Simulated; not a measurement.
## CrSb

Level of theory: DFT, PBEsol, scalar-relativistic, collinear spin; plane waves to 420 eV with PAW datasets, 10×10×6 k-mesh, Gaussian smearing of 0.05 eV. The datasets are the program's generated set soft_2.

```
Cr Sb
1.0
     3.94573    0.00000    0.00000
    -1.97287    3.41710    0.00000
     0.00000    0.00000    5.73613
Cr Sb
2 2
Cartesian
  0.0000 0.0000 0.0000
  0.0000 0.0000 2.8681
  0.0000 2.2781 1.4340
  1.9729 1.1390 4.3021
```

The chain of runs began from a cell as deposited in COD, expanded in volume. The relaxation kept the space group but changed the cell's proportions, one axis by 6 % at equal volume, so the results may not describe the measured structure. The database's entry of this formula in the relaxed cell's space group, P6_3/mmc, has axes of 4.108 × 4.108 × 5.440 Å and 19.88 Å³/atom (1963), the relaxed one 3.946 × 3.946 × 5.736 Å and 19.34.

Magnetic state: ferromagnetic, site spin moments Cr 2.59; Sb -0.12 μB.

**Question.** Which orbitals carry the states at the Fermi level, and how many states are there?

**Answer.** Within 0.1 eV of it: Cr 3d 78 %, Sb 5p 18 % (shares among the projected shells). The density of states at the Fermi level is about 2.5 states/eV per cell, averaged over 0.3 eV.

Density of states (tetrahedra, averaged over 0.4 eV; states/eV per cell of 4 atoms; energy in eV from the Fermi level; projections on Löwdin-orthogonalised atomic orbitals, summed over sites):

```
    E  total  Sb 5p  Cr 3d up  Cr 3d down  Cr 4s  Sb 5s
-5.65    0.4    0.3       0.1         0.0    0.1    0.0
-5.25    1.5    1.0       0.2         0.1    0.2    0.1
-4.85    2.4    1.6       0.3         0.1    0.2    0.1
-4.45    2.0    1.3       0.3         0.2    0.1    0.1
-4.05    1.7    1.0       0.3         0.1    0.1    0.1
-3.65    1.8    1.1       0.4         0.2    0.1    0.1
-3.25    3.1    1.5       1.2         0.2    0.1    0.1
-2.85    3.4    1.7       1.3         0.2    0.1    0.1
-2.45    6.0    2.5       2.7         0.5    0.1    0.1
-2.05    3.4    1.6       1.0         0.8    0.0    0.0
-1.65    4.1    1.3       1.8         0.8    0.0    0.0
-1.25    5.6    0.9       3.6         1.0    0.1    0.0
-0.85    5.0    0.4       4.0         0.4    0.1    0.0
-0.45    3.0    0.3       2.0         0.5    0.1    0.0
-0.05    2.4    0.4       1.1         0.8    0.0    0.1
 0.35    2.3    0.4       0.8         0.9    0.0    0.1
 0.75    2.8    0.4       0.7         1.4    0.0    0.1
 1.15    4.9    0.5       0.5         3.5    0.1    0.1
 1.55    5.5    0.7       0.5         3.8    0.1    0.2
 1.95    3.5    0.7       0.3         2.2    0.1    0.1
 2.35    3.4    0.9       0.4         1.8    0.1    0.1
 2.75    2.6    0.9       0.3         1.0    0.1    0.2
 3.15    2.9    1.1       0.2         1.1    0.1    0.2
 3.55    2.5    1.1       0.2         0.8    0.1    0.1
 3.95    2.0    0.8       0.1         0.7    0.2    0.1
 4.35    1.6    0.6       0.0         0.5    0.2    0.0
 4.75    1.1    0.3       0.0         0.2    0.2    0.0
 5.15    1.7    0.3       0.0         0.1    0.5    0.0
```

Scalar-relativistic only: spin–orbit splittings of the heavy atoms' levels are missing. The run wasn't fully tested for a lower electronic state. The program found that the saved state from which it went on wasn't the lowest. Site moments are of spin, integrated over atomic spheres. Only parallel moments were tried, so the real magnetic order may be another.

The run behind this (4 atoms in its input, 2 SCF iterations) took 19 s of wall time on 4 threads (processor not recorded). The program was a development build.
